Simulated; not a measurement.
Before relaxation, SiF2 put at a hollow Si-Si site (Si, Fd-3m (No. 227), (1 1 1) face):

```xyz
27
Lattice="7.6672 0.0000 0.0000 -3.8336 6.6400 0.0000 0.0000 0.0000 27.0340" Properties=species:S:1:pos:R:3 pbc="T T T"
Si    3.8336    2.2133    8.5000
Si    1.9168    5.5333    8.5000
Si    0.0000    2.2133    8.5000
Si   -1.9168    5.5333    8.5000
Si    1.9168    3.3200    9.2825
Si    3.8336    0.0000    9.2825
Si   -1.9168    3.3200    9.2825
Si    0.0000    0.0000    9.2825
Si   -1.9168    3.3200   11.6301
Si    0.0000    0.0000   11.6301
Si    1.9168    3.3200   11.6301
Si    3.8336    0.0000   11.6301
Si    3.8336    4.4267   12.3898
Si    5.7504    1.1067   12.3898
Si    0.0000    4.4267   12.3898
Si    1.9168    1.1067   12.3898
Si    0.0000    4.4267   14.7932
Si    1.9168    1.1067   14.7932
Si    3.8336    4.4267   14.7932
Si    5.7504    1.1067   14.7932
Si   -1.9168    5.5333   15.4750
Si    0.0000    2.2133   15.4750
Si    1.9168    5.5333   15.4750
Si    3.8336    2.2133   15.4750
Si    0.0000    6.6400   16.2750
F    -0.6485    7.7304   17.2663
F     0.6485    5.5495   17.2663
```

Computed with DFT PBE+D3(BJ), scalar-relativistic, plane waves, PAW. Cutoff 420 eV; k points 6×6×1 on the computed 27-atom cell (Γ-centred); Gaussian smearing, width 0.05 eV; no spin polarisation. The cell repeats along c with a dipole correction in the vacuum.

Atoms 1, 2, 3, 4, 5, 6, 7, 8, 9, 10, 11, 12 (counted from 1) are held. The cell is fixed. Force threshold 0.03 eV/Å.

| step | E − E_final (eV) | largest force (eV/Å) |
| --- | --- | --- |
| 1 | 4.390 | 3.178 |
| 2 | 3.040 | 1.725 |
| 3 | 1.995 | 1.825 |
| 4 | 1.314 | 1.744 |
| 5 | 0.977 | 1.049 |
| 6 | 0.791 | 0.343 |
| 7 | 0.640 | 0.459 |
| 8 | 0.450 | 0.566 |
| 9 | 0.264 | 0.515 |
| 10 | 0.095 | 0.440 |
| 11 | 0.023 | 0.232 |
| 12 | 0.023 | 0.306 |
| 13 | 0.002 | 0.080 |
| 14 | 0.004 | 0.155 |
| 15 | 0.001 | 0.049 |
| 16 | 0.000 | 0.034 |
| 17 | 0.000 | 0.018 |

Q: What is the final structure?

A:
```xyz
27
Lattice="7.6672 0.0000 0.0000 -3.8336 6.6400 0.0000 0.0000 0.0000 27.0340" Properties=species:S:1:pos:R:3 pbc="T T T"
Si    3.8336    2.2133    8.5000
Si    1.9168    5.5333    8.5000
Si    0.0000    2.2133    8.5000
Si   -1.9168    5.5333    8.5000
Si    1.9168    3.3200    9.2825
Si    3.8336    0.0000    9.2825
Si   -1.9168    3.3200    9.2825
Si    0.0000    0.0000    9.2825
Si   -1.9168    3.3200   11.6301
Si    0.0000    0.0000   11.6301
Si    1.9168    3.3200   11.6301
Si    3.8336    0.0000   11.6301
Si    3.8425    4.4216   12.5494
Si    5.7555    1.1119   12.3868
Si   -0.0019    4.4196   12.3865
Si    1.9074    1.1120   12.2629
Si    0.0034    4.3433   14.7583
Si    1.7974    1.1754   14.5647
Si    3.9804    4.3426   15.0446
Si    5.8229    1.1450   14.7588
Si   -1.7662    5.6944   15.5589
Si    0.0240    2.1988   15.7201
Si    1.9852    5.4935   15.1429
Si    3.7683    2.0040   15.5586
Si   -0.7544    7.0770   17.2632
F    -1.7291    7.6372   18.4089
F     0.4686    6.3704   18.0450
```

The end is the local minimum or symmetric point that this start leads to. The slab is only 7.0 Å thick, so the energy isn't converged with thickness.

Spin polarisation was left out, and a magnetic state may lie lower. An atom lies near a switch of its D3 coefficient C6 between reference coordination numbers, so the dispersion energy changes steeply there and can make or shift the minimum.

Cost: 1 run of about 87 core-minutes, on Arm Neoverse V2 (shared hosts).